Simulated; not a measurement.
Relaxed lattice of Mo2N against the dispersion correction

Method: plane-wave DFT with PAW (420 eV, 500 eV for r²SCAN). Each run relaxes cell and atoms to zero pressure from this start:

```xyz
6
Lattice="-2.1000 2.1000 4.0000 2.1000 -2.1000 4.0000 2.1000 2.1000 -4.0000" Properties=species:S:1:pos:R:3 pbc="T T T"
Mo    0.0000    0.0000    2.0640
Mo    2.1000    0.0000    0.0640
Mo    2.1000    0.0000    3.9360
Mo    0.0000    0.0000    5.9360
N     0.0000    0.0000    0.0000
N     0.0000    2.1000    2.0000
```

```
Γ-centred k-mesh : 12×12×12
occupation rule  : Gaussian smearing, 0.1 eV
spin treatment   : unpolarised
```

Lengths are those of the conventional cell, space group I4_1/amd.

Order by relaxed volume, smallest first.
A. PBE, D3(BJ)
B. PBE, D4
C. r2SCAN, none
D. r2SCAN, rVV10
E. PBE, D3(BJ)+ATM
F. PBE, none

A (11.80 Å³/atom), B (11.83 Å³/atom), E (11.86 Å³/atom), D (11.88 Å³/atom), C (11.96 Å³/atom), F (12.11 Å³/atom).

| dispersion correction | a (Å) | c (Å) | volume (Å³/atom) | gap on mesh (eV) |
| --- | --- | --- | --- | --- |
| PBE, none | 4.253 | 8.030 | 12.11 | metal |
| PBE, D3(BJ) | 4.224 | 7.935 | 11.80 | metal |
| PBE, D3(BJ)+ATM | 4.230 | 7.954 | 11.86 | metal |
| PBE, D4 | 4.224 | 7.955 | 11.83 | metal |
| r2SCAN, none | 4.254 | 7.929 | 11.96 | metal |
| r2SCAN, rVV10 | 4.247 | 7.908 | 11.88 | metal |

Cost: 6 runs of about 27 core-minutes in all, on Arm Neoverse V2 (shared hosts).